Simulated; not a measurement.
Trial inputs on AuCl

The reference input for the program (plane-wave DFT with PAW):

```yaml
crystal:
  lattice:
    - [3.8145588925, -2.248431, 0.0]
    - [3.8145588925, 2.248431, 0.0]
    - [-3.6381783626, 0.0, 3.9340612398]
  atoms:
    - { symbol: Au, position: [0.896884, 0.896884, 0.996126] }
    - { symbol: Cl, position: [0.293116, 0.293116, 0.943874] }
basis:
  ecutwfc: 420
kpoints:
  mp_grid: { grid: [4, 4, 4] }
hamiltonian:
  xc: pbe
scf:
  occupations: { method: gaussian, width: 0.1 }
output:
  forces: true
  stress: true
  eigenvalues: true
```

Command:

```bash
dft run input.yaml --threads 1 --pin off --max-ram 1331MiB --backend cpu --events-out ev --progress --plain --runs-dir out
```

The run converges in 6 SCF iterations on 24 irreducible k-points: pressure -0.39 GPa, largest force 0.045 eV/Å, gap on the sampled k-points 1.33 eV.

These settings were drawn at random to show what each does; none of the numbers is a converged property of the crystal. Each trial's input is given as a difference from the reference's; energies are extrapolated to zero smearing where there is one, and pressure is positive in compression.

Problem. Trial 1:

```diff
 basis:
-  ecutwfc: 420
+  ecutwfc: 240
 hamiltonian:
-  xc: pbe
+  xc: rpbe
 scf:
-  occupations: { method: gaussian, width: 0.1 }
+  occupations: { method: smearing }
+  n_extra_bands: 3
+  max_iter: 81
```

How does this run end?

Solution. The program refuses the input:

```text
Error: YAML parse error: error: line 16 column 26: unknown occupation method `smearing` (expected fermi_dirac | gaussian | methfessel_paxton | cold | fixed | tetrahedron | tetrahedron_uncorrected | explicit)
```

Next try, with these keys changed back:

```diff
 scf:
-  occupations: { method: smearing }
+  occupations: { method: gaussian, width: 0.1 }
```

The run converges in 7 SCF iterations on 24 irreducible k-points: pressure 1.50 GPa (unreliable at so low a cutoff), largest force 0.025 eV/Å (unreliable too), gap on the sampled k-points 1.43 eV. It warns that the cutoff lies under the recommended one, 420 eV for these potentials. Forces of RPBE on these PAW sets can be off by 10 %.

Problem. Trial 2:

```diff
 basis:
+  ecutrho_ratio: 3
```

What does the program give?

Solution. The run converges in 6 SCF iterations on 24 irreducible k-points: energy 0.12 meV per atom below the reference, pressure -0.39 GPa, largest force 0.045 eV/Å, gap on the sampled k-points 1.33 eV. It warns that the density cutoff lies under the recommended one.

Problem. Trial 3:

```diff
 basis:
+  precision: f64
 kpoints:
-  mp_grid: { grid: [4, 4, 4] }
+  mp_grid: { grid: [2, 2, 2], shift: [0.25, 0.25, 0.25] }
 hamiltonian:
+  dispersion: d4
```

What does the program give?

Solution. The run converges in 7 SCF iterations on 6 irreducible k-points: pressure -0.67 GPa, largest force 0.098 eV/Å, gap on the sampled k-points 1.87 eV.

Problem. Trial 4:

```diff
 basis:
-  ecutwfc: 420
+  ecutwfc: 180
 scf:
-  occupations: { method: gaussian, width: 0.1 }
+  occupations: { method: fixed }
+  algorithm: direct_min
+  max_iter: 70
```

What does the program give?

Solution. The run converges in 7 SCF iterations on 24 irreducible k-points: energy 9.81 eV per atom above the reference, pressure -0.28 GPa (unreliable at so low a cutoff), largest force 0.075 eV/Å (unreliable too), gap on the sampled k-points 1.40 eV. It warns that the cutoff lies under the recommended one, 420 eV for these potentials.

Problem. Trial 5:

```diff
 hamiltonian:
-  xc: pbe
+  xc: lda
```

What happens?

Solution. The run converges in 7 SCF iterations on 24 irreducible k-points: pressure -4.14 GPa, largest force 0.179 eV/Å, gap on the sampled k-points 1.18 eV.

Problem. Trial 6:

```diff
 kpoints:
-  mp_grid: { grid: [4, 4, 4] }
+  mp_grid: { kspacing: 0.72 }
 scf:
+  n_extra_bands: 30
```

What happens?

Solution. The run converges in 6 SCF iterations on 10 irreducible k-points: energy 24.4 meV per atom above the reference, pressure -0.19 GPa, largest force 0.081 eV/Å, gap on the sampled k-points 1.43 eV.

Wall times with 2 atoms in the input, where recorded: RPBE single point, 4.8 s; PBE+D4 single point, 5.7 s; LDA single point, 9.4 s; PBE single point (4 runs), 8.5 to 18 s each. They ran on one thread (processor not recorded). The times give a sense of scale, and aren't a controlled comparison. The program was a development build.
